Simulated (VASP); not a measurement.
# TiSe2 (P-3m1) in VASP: further runs

Aim: see how the results for TiSe2 move with the level of theory and the settings. Levels: PBEsol+rVV10, LDA. Tasks: relaxation of cell and atoms, single point.

The COD entry that gives the cell may itself be a prediction, so a difference from it is no test against experiment.

All numbers are computed with VASP 6.6.1; they aren't measurements. Logs are shortened: lines on timing, memory, paths and dates and some standing lists are left out, and cuts for length are marked.

## (1) The crystal as given

The structure is trigonal, space group P-3m1 (No. 164). Conventional cell: a = 3.536 Å, b = 3.536 Å, c = 6.004 Å, α = 90.00°, β = 90.00°, γ = 120.00°. Se (site symmetry 3m) has 3 Ti at 2.55 Å as nearest neighbours. Around Ti (site symmetry -3m) lie 6 Se at 2.55 Å.

## (2) Relaxation of cell and atoms, PBEsol+rVV10

File INCAR:

```
PREC = Accurate ; ENCUT = 600
EDIFF = 1E-7 ; ISMEAR = -1
SIGMA = 0.05 ; LREAL = F
LASPH = T ; NELM = 60
ALGO = Fast ; ISIF = 3
LWAVE = F ; LCHARG = F
GGA = PS ; LUSE_VDW = T
IVDW_NL = 2 ; BPARAM = 20.0
CPARAM = 0.0093 ; IBRION = 2
NSW = 40 ; EDIFFG = -0.005
```

File KPOINTS:

```
Automatic mesh
0
Gamma
  9 9 5
```

File POSCAR:

```
TiSe2
1.0
    3.5360000000      0.0000000000      0.0000000000
   -1.7680000000      3.0622658278      0.0000000000
    0.0000000000      0.0000000000      6.0040000000
Se Ti
2 1
Direct
    0.6666666667      0.3333333333      0.7448000000
    0.3333333333      0.6666666667      0.2552000000
    0.0000000000      0.0000000000      0.0000000000
```

Potentials or basis: VASP PAW PBE potentials, release 64 (Se, Ti_sv).

Run with:

```console
> cat potpaw_PBE.64/Se/POTCAR potpaw_PBE.64/Ti_sv/POTCAR > POTCAR
> mpirun -np 1 vasp_std > vasp.out
```

OUTCAR:

```text
PREC = Accurate
   ENCUT = 600
   EDIFF = 1E-7
   ISMEAR = -1
   LREAL = F
   LASPH = T
   NELM = 60
   ISIF = 3
   GGA = PS
   IVDW_NL = 2
   BPARAM = 20.0
   IBRION = 2
   NSW = 40
   EDIFFG = -0.005

 ion  position               nearest neighbor table
   1  0.667  0.333  0.745-   3 2.55   3 2.55   3 2.55
   2  0.333  0.667  0.255-   3 2.55   3 2.55   3 2.55
   3  0.000  0.000  0.000-   1 2.55   2 2.55   1 2.55   2 2.55   1 2.55   2 2.55

  LATTYP: Found a hexagonal cell.
 ALAT       =     3.5360000000
 C/A-ratio  =     1.6979638009

  Lattice vectors:

 A1 = (   3.5360000000,   0.0000000000,   0.0000000000)
 A2 = (  -1.7680000000,   3.0622658278,   0.0000000000)
 A3 = (   0.0000000000,   0.0000000000,   6.0040000000)

Analysis of symmetry for initial positions (statically):
=====================================================================
 Subroutine PRICEL returns:
 Original cell was already a primitive cell.

 Routine SETGRP: Setting up the symmetry group for a
 hexagonal supercell.

 Subroutine GETGRP returns: Found 12 space group operations
 (whereof 12 operations were pure point group operations)
 out of a pool of 24 trial point group operations.

The static configuration has the point symmetry D_3d.

Analysis of symmetry for dynamics (positions and initial velocities):
=====================================================================
 Subroutine PRICEL returns:
 Original cell was already a primitive cell.

 Routine SETGRP: Setting up the symmetry group for a
 hexagonal supercell.

 Subroutine GETGRP returns: Found 12 space group operations
 (whereof 12 operations were pure point group operations)
 out of a pool of 24 trial point group operations.

The dynamic configuration has the point symmetry D_3d.

 Subroutine INISYM returns: Found 12 space group operations
 (whereof 12 operations are pure point group operations),
 and found     1 'primitive' translations

----------------------------------------------------------------------------------------

                                     Primitive cell

[... 107 lines left out ...]
   ISMEAR =    -1;   SIGMA  =   0.05  broadening in eV -4-tet -1-fermi 0-gaus
   EFERMI_NEDOS =   21; number of points for ismear=-14 and -15
   IALGO  =     68    algorithm
   IMIX   =      4    mixing-type and parameters
     AMIX     =   0.40;   BMIX     =  1.00
     AMIX_MAG =   1.60;   BMIX_MAG =  1.00
  volume/ion in A,a.u.               =      21.67       146.24
  Fermi-wavevector in a.u.,A,eV,Ry     =   1.174393  2.219280 18.765127  1.379198
  Thomas-Fermi vector in A             =   2.310790
   LORBIT       =      0    0 simple, 1 ext, 2 COOP (PROOUT), +10 PAW based schemes
   GGA     = PS    functional components
   LHFCALC =     F    Hartree Fock is set to
   AEXX    =    0.0000 exact exchange contribution
   IVDW_NL    =     2    kernel type
   BPARAM     =20.0000
   IVDW    =     0    specifies the selected vdW correction
   LEPSILON=     F    determine dielectric tensor
   LRPA    =     F    only Hartree local field effects (RPA)
 conjugate gradient relaxation of ions
 non-spin polarized calculation
 RMM-DIIS sequential band-by-band and
  energy-cutoff  :      600.00
  volume of cell :       65.01
 maximum number of plane-waves:      2193
   NGX = 15   NGY = 15   NGZ = 23

--------------------------------------- Ionic step        1  -------------------------------------------

 number of electron      24.0000001 magnetization

 Free energy of the ion-electron system (eV)
  ---------------------------------------------------
  ext. energy  EPLUGINS =         0.00000000
  ---------------------------------------------------
  free energy    TOTEN  =       -19.20094066 eV

  energy without entropy =      -19.19459056  energy(sigma->0) =      -19.19776561

------------------------ aborting loop because EDIFF is reached ----------------------------------------

  FORCE on cell =-STRESS in cart. coord.  units (eV):
  Direction    XX          YY          ZZ          XY          YZ          ZX
  --------------------------------------------------------------------------------------
  -------------------------------------------------------------------------------------
  Total       -1.2378735     -1.2378735     -0.6727955     -0.0000000     -0.0000000     -0.0000000
  in kB      -30.5064042    -30.5064042    -16.5805086     -0.0000000     -0.0000000     -0.0000000
  external PRESSURE =     -25.8644390 kB  Pullay stress =       0.0000000 kB
[... 92 lines left out ...]
  FREE ENERGIE OF THE ION-ELECTRON SYSTEM (eV)
  ---------------------------------------------------
  free  energy   TOTEN  =       -19.2185005081 eV

  energy  without entropy=      -19.2122398819  energy(sigma->0) =      -19.21537020

[... ionic steps 4 to 9 ...]

--------------------------------------- Ionic step       10  -------------------------------------------

 number of electron      24.0000001 magnetization

------------------------ aborting loop because EDIFF is reached ----------------------------------------
[... 69 lines left out ...]
--------------------------------------- Ionic step       12  -------------------------------------------

 number of electron      24.0000001 magnetization

 Free energy of the ion-electron system (eV)
  ---------------------------------------------------
  ext. energy  EPLUGINS =         0.00000000
  ---------------------------------------------------
  free energy    TOTEN  =       -19.23076423 eV

  energy without entropy =      -19.22343500  energy(sigma->0) =      -19.22709962

 E-fermi :   5.2610     XC(G=0): -10.5095

 val. band max:        5.2106101718   @ k =   0.4444   0.0000   0.4000
 cond. band min:       5.2646297151   @ k =   0.0000   0.4444   0.2000
 fundamental gap:      0.0540195434
 Fermi energy:         5.2609955008

 k-point     1 :       0.0000    0.0000    0.0000
  band No.  band energies     occupation
      1     -51.9122      2.00000
      2     -28.2588      2.00000
      3     -28.2359      2.00000
      4     -28.2359      2.00000
      5      -8.9437      2.00000
      6      -7.3156      2.00000
[... 433 lines left out ...]
      3     -28.2564      2.00000
      4     -28.2426      2.00000
      5      -7.9688      2.00000
      6      -7.1246      2.00000
[... 8 lines left out ...]
     15       7.2471      0.00000
     16       7.9238      0.00000

 [... further k-points ...]
[... 5 lines left out ...]
  --------------------------------------------------------------------------------------
  -------------------------------------------------------------------------------------
  Total        0.0131198      0.0131198     -0.0103869      0.0000000      0.0000000      0.0000000
  in kB        0.3435630      0.3435630     -0.2719984      0.0000000      0.0000000      0.0000000
  external PRESSURE =       0.1383759 kB  Pullay stress =       0.0000000 kB
[... 18 lines left out ...]
  FREE ENERGIE OF THE ION-ELECTRON SYSTEM (eV)
  ---------------------------------------------------
  free  energy   TOTEN  =       -19.2307642280 eV

  energy  without entropy=      -19.2234350024  energy(sigma->0) =      -19.22709962

 reached required accuracy - stopping structural energy minimisation
```

OSZICAR:

```text
N       E                     dE             d eps       ncg     rms          rms(c)
DAV:   1     0.210683731034E+03    0.21068E+03   -0.12575E+04  1600   0.163E+03
DAV:   2    -0.377160584606E+00   -0.21106E+03   -0.20886E+03  1760   0.389E+02
DAV:   3    -0.217323444192E+02   -0.21355E+02   -0.21061E+02  2568   0.107E+02
[... 289 lines left out ...]
RMM:   3    -0.192307631462E+02    0.29845E-06   -0.39198E-06  1880   0.182E-02    0.508E-03
RMM:   4    -0.192307636837E+02   -0.53749E-06   -0.40903E-06  1937   0.194E-02    0.298E-03
RMM:   5    -0.192307639583E+02   -0.27461E-06   -0.89997E-07  1833   0.831E-03    0.174E-03
RMM:   6    -0.192307641719E+02   -0.21357E-06   -0.58992E-07  1534   0.534E-03    0.913E-04
RMM:   7    -0.192307642280E+02   -0.56080E-07   -0.14853E-07  1190   0.414E-03
  12 F= -.19230764E+02 E0= -.19227100E+02  d E =-.294694E-03
```

It took 21 min on 1 thread of Intel Xeon 6975P-C (Granite Rapids), shared host; peak memory 0.4 GiB.

What came out:

| Item | Value |
| --- | --- |
| Free energy | -19.2308 eV |
| Relaxed volume | 20.39 Å³/atom |
| Relaxed cell | a = 3.468 Å, b = 3.468 Å, c = 5.873 Å, α = 90.00°, β = 90.00°, γ = 120.00° |
| Space group after relaxing (to 0.05 Å) | P-3m1 (No. 164) |
| Energy gained by relaxing | 9.9 meV/atom |
| Ionic steps | 12 |
| Pressure after relaxing | 0.0 GPa |
| Band gap on the k mesh | none (metal or under the smearing width) |

Forces in eV/Å, atoms in the order of the input:
```
Se   0.000  0.000 -0.002
Se   0.000  0.000  0.002
Ti   0.000  0.000  0.000
```

The path:
```
step  energy change (eV)  largest force (eV/Å)  pressure (GPa)  volume (Å³)
   1              0.0000                0.0450           -2.59        65.01
   2             -0.0099                0.4720            2.00        61.77
   3             -0.0176                0.2592            0.08        63.03
   4             -0.0232                0.1485           -0.03        62.67
   5             -0.0247                0.0598           -0.13        62.37
   6             -0.0262                0.0578           -0.12        62.14
   7             -0.0291                0.0491            0.17        61.44
   8             -0.0263                0.0176            0.79        60.03
   9             -0.0295                0.0488            0.35        61.07
  10             -0.0284                0.1108           -0.76        61.47
  11             -0.0298                0.0015           -0.08        61.19
  12             -0.0298                0.0021            0.01        61.18
```

Final structure:
```
Se Ti
1.0
     3.46843    0.00000    0.00000
    -1.73422    3.00375    0.00000
     0.00000    0.00000    5.87265
Se Ti
2 1
Direct
  0.66667 0.33333 0.73625
  0.33333 0.66667 0.26375
  0.00000 0.00000 0.00000
```

Levels at points of the mesh, in eV from the Fermi level:
```csv
k point,band 8,band 9,band 10,band 11,band 12,band 13,band 14,band 15,band 16
"(0.00, 0.00, 0.00)",-2.19,-2.19,0.41,0.57,0.57,0.61,0.72,0.72,3.45
```

Caveat: the PAW data sets were made with another functional, which shifts forces and pressure a little.

## (3) Single point, LDA

This run uses another cell than the first one, of 76.03 Å³/atom, 3.508 times its volume.

File INCAR:

```
PREC = Accurate ; ENCUT = 600
EDIFF = 1E-7 ; ISMEAR = 0
SIGMA = 0.05 ; LREAL = False
LASPH = True ; NELM = 120
ALGO = Normal ; ISIF = 2
LWAVE = False ; LCHARG = False
LDIPOL = True ; IDIPOL = 3
DIPOL = 0.5 0.5 0.500 ; NBANDS = 23
LVHAR = True ; LVACPOTAV = True
```

File KPOINTS:

```
regular mesh
0
Gamma
  12 12 1
```

File POSCAR:

```
TiSe2
1.0
    3.5360000000      0.0000000000      0.0000000000
   -1.7680000000      3.0622658300      0.0000000000
    0.0000000000      0.0000000000     21.0644416000
Se Ti
2 1
Direct
    0.6666666667      0.3333333333      0.4272603172
    0.3333333333      0.6666666667      0.5727396828
    0.0000000000      0.0000000000      0.5000000000
```

Potentials or basis: VASP PAW LDA potentials, release 64 (Se, Ti_sv).

Run with:

```console
> cat potpaw_LDA.64/Se/POTCAR potpaw_LDA.64/Ti_sv/POTCAR > POTCAR
> mpirun -np 1 vasp_std > vasp.out
```

Run time: 3.6 min. Hardware: 1 thread of AMD EPYC 7R13 (Zen 3), shared host; peak memory 0.31 GiB.

The run converged, but some of its settings lie outside the range that counts as converged, so its numbers aren't taken as properties of the crystal.

What came out:

- Free energy: -20.0745 eV
- Largest force: 0.374 eV/Å
- Band gap on the k mesh: none (metal or under the smearing width)
- Work function of the upper face: 5.64 eV
- Work function of the lower face: 5.64 eV

## (4) Single point, LDA

This run uses another cell than the first one, of 65.20 Å³/atom, 3.009 times its volume.

INCAR is that of step 3.

File KPOINTS:

```
regular mesh
0
Gamma
  9 9 1
```

File POSCAR:

```
TiSe2
1.0
    3.5360000000      0.0000000000      0.0000000000
   -1.7680000000      3.0622658300      0.0000000000
    0.0000000000      0.0000000000     18.0644416000
Se Ti
2 1
Direct
    0.6666666667      0.3333333333      0.4151802843
    0.3333333333      0.6666666667      0.5848197157
    0.0000000000      0.0000000000      0.5000000000
```

Run with:

```console
> cat potpaw_LDA.64/Se/POTCAR potpaw_LDA.64/Ti_sv/POTCAR > POTCAR
> mpirun -np 1 vasp_std > vasp.out
```

Wall time 2.3 min (1 thread of AMD EPYC 7R13 (Zen 3), shared host); peak memory 0.25 GiB.

The run converged, but some of its settings lie outside the range that counts as converged, so its numbers aren't taken as properties of the crystal.

What came out:

| Property | Result |
| --- | --- |
| Free energy | -20.0770 eV |
| Largest force | 0.374 eV/Å |
| Band gap on the k mesh | none (metal or under the smearing width) |
| Work function of the upper face | 5.64 eV |
| Work function of the lower face | 5.64 eV |
